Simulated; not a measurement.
## CsAu, one cell by several methods

```xyz
2
Lattice="4.2160 0.0000 0.0000 0.0000 4.2160 0.0000 0.0000 0.0000 4.3432" Properties=species:S:1:pos:R:3 pbc="T T T"
Cs    2.1080    2.1080    2.1716
Au    0.0000    0.0000    0.0000
```

Atom numbers follow the list: Cs1, Au2.

The geometry is COD entry 1517937, unchecked; take it as a test cell. The listed cell was then made from it by scaling, straining or moving an atom.

Spin–orbit coupling is left out, though it moves levels of the heavy atoms by tenths of an eV or more.

All numbers are computed: DFT, PBE, PAW with the program's default frozen-core files, scalar-relativistic; DFT, PBE, all-electron LAPW, scalar-relativistic.

For PAW: a Γ-centred 8×8×8 k mesh, Fermi–Dirac smearing of 0.05 eV, cutoff 420 eV, no spin polarisation. LAPW targets a basis error of 0.25 meV/atom. The runs share mesh, smearing and spin set-up. Plane-wave (PAW) pressures include the program's estimate of the Pulay term.

Stress and pressure are positive in compression.

The change that made this cell: z strained by +2 % at fixed volume.

PAW results:

```json
{"quantity": "pressure (GPa)", "PAW": "0.98"}
{"quantity": "stress xx (GPa)", "PAW": "1.10"}
{"quantity": "stress zz (GPa)", "PAW": "0.73"}
{"quantity": "band gap (eV)", "PAW": "0.933"}
```

(1) What does full-potential LAPW give for the same quantities?

## Answers

(1) 
| quantity | LAPW |
| --- | --- |
| pressure (GPa) | 0.98 |
| stress xx (GPa) | 1.10 |
| stress zz (GPa) | 0.73 |
| band gap (eV) | 0.935 |

Time and hardware: of two timed runs behind this (inputs of 2 atoms), the shorter took 4.7 s of wall time and the longer 15 s, on one thread (processor not recorded). The program was a development build.
